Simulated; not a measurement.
# ZrS: the cost of one run

Method: DFT PBE, scalar-relativistic, plane waves, PAW.

The COD entry's cell or inner coordinates are ideal or old and differ from later refinements, so a difference from it is no clean test against experiment.

1 further run of the same task is left out (set aside as unsound or not needed).

## (1) The system as given

It takes space group Fm-3m (No. 225, cubic). The conventional cell has a = 5.250 Å, b = 5.250 Å, c = 5.250 Å, α = 90.00°, β = 90.00°, γ = 90.00°. Zr (site symmetry m-3m) has 6 S at 2.62 Å as nearest neighbours. S (site symmetry m-3m) is surrounded by 6 Zr at 2.62 Å.

Coordinates:

```
Zr S
1.0
     0.00000    2.62500    2.62500
     2.62500    0.00000    2.62500
     2.62500    2.62500    0.00000
Zr S
1 1
Cartesian
  0.0000 0.0000 0.0000
  2.6250 2.6250 2.6250
```

Source of the structure: the Crystallography Open Database.

## (6) Plan of the scan

The energy is mapped over two normal modes frozen in (zone-centre modes of the cell shown).

- amplitude of mode 4 (240 cm⁻¹), largest displacement: 11 values from −0.180 to 0.180 Å
- amplitude of mode 5 (240 cm⁻¹), largest displacement: 11 values from −0.180 to 0.180 Å

Nothing else is relaxed (the cell and all other modes fixed). Energies count from the relaxed high-symmetry cell. Points are written as (first, second).

The patterns, per unit of each coordinate (Å):

```
atom      x1     y1     z1     x2      y2     z2
 Zr1  -0.351  0.000  0.000  0.000  -0.351  0.000
  S2   1.000  0.000  0.000  0.000   1.000  0.000
```

(The set-up runs are not shown.)

## (7) The run at (−0.108 Å, −0.036 Å)

input.yaml reads:

```yaml
crystal:
  lattice:
    - [0.0, 2.6142601006, 2.6142601006]
    - [2.6142601006, 0.0, 2.6142601006]
    - [2.6142601006, 2.6142601006, 0.0]
  atoms:
    - { symbol: Zr, position: [-0.004839638, 0.004839638, 0.0096792759] }
    - { symbol: S, position: [0.5137706267, 0.4862293733, 0.4724587466] }
basis:
  ecutwfc: 420
kpoints:
  mp_grid: { grid: [14, 14, 14] }
hamiltonian:
  xc: pbe
scf:
  occupations: { method: gaussian, width: 0.15 }
output:
  forces: true
  stress: true
  eigenvalues: true
```

Command:

```bash
dft run input.yaml --threads 1 --pin off --max-ram 2048MiB --backend cpu --events-out ev --progress --plain --runs-dir out
```

What time and memory should one allow on 1 thread of AMD EPYC 7R43 (Zen 3), shared host?

About 34 s, with a peak of 0.81 GiB.
